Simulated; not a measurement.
Crystal: CuO.

```xyz
8
Lattice="-2.3418 1.7113 0.0000 0.8500 0.0000 -5.0579 -2.3418 -5.1339 0.0000" Properties=species:S:1:pos:R:3 pbc="T T T"
Cu   -1.1500   -0.8247   -0.0030
Cu   -3.4919   -2.5360   -0.0030
Cu   -3.0669   -0.8247   -2.5320
Cu   -3.0669   -4.2473   -2.5320
O    -1.6834   -0.2483   -3.7964
O    -1.6834   -3.6709   -3.7964
O    -2.1084    0.3103   -1.2675
O    -2.2756   -3.3602   -1.2432
```

Base run:

```yaml
Program: an electronic-structure code
Functional: r2SCAN
Potentials_or_basis: built-in PAW
Cutoff: 500 eV
Density_cutoff: 2000 eV
k_mesh: 9 × 5 × 5
Occupations: fermi-dirac, width 0.05 eV
Spin: no spin polarisation
Hubbard_terms: Cu d U = 4.5 eV
```

Its results: band gap on the k mesh none (metal or under the smearing width); pressure 3.9 GPa; largest force 2.662 eV/Å.

Problem. After a change of settings the same cell gave: band gap on the k mesh none (metal or under the smearing width); pressure 2.6 GPa; largest force 2.584 eV/Å. Which change was it?
A. functional from r2SCAN to LDA; cutoff from 500 eV to 420 eV; density cutoff from 2000 eV to 1680 eV
B. functional from r2SCAN to LDA; cutoff from 500 eV to 420 eV; density cutoff from 2000 eV to 1680 eV; hubbard terms from Cu d U = 4.5 eV to none; hubbard projectors from ortho-atomic (the default) to none
C. hubbard terms from Cu d U = 4.5 eV to Cu d U = 5.3 eV
D. functional from r2SCAN to PBEsol; cutoff from 500 eV to 420 eV; density cutoff from 2000 eV to 1680 eV

Solution. D.

Caveats: the run has no spin polarisation; U without spin polarisation on a metal has little footing; the PAW data sets come from PBE, with cores solved anew for the run's functional, which leaves a small shift of forces and pressure; forces of over 1 eV/Å show positions far from the minimum, so gaps and moduli don't describe the material at rest.

Not every run made on this cell is shown here.

Wall time of the runs with 8 atoms in the input: LDA band structure, 32 s; LDA+U band structure, 48 s; PBEsol+U band structure (2 runs), 48 to 56 s each; r2SCAN+U band structure (2 runs), 77 to 94 s each; r2SCAN band structure, 91 s. They ran on 4 threads of Arm Neoverse V1 or Arm Neoverse V2. Launch command: `dft run input.yaml --threads 4 --pin off --max-ram 11264MiB --backend cpu --events-out ev --progress --plain --runs-dir out`. The times give a sense of scale, and aren't a controlled comparison. The hosts were shared, so the times are rough. The program was a development build.
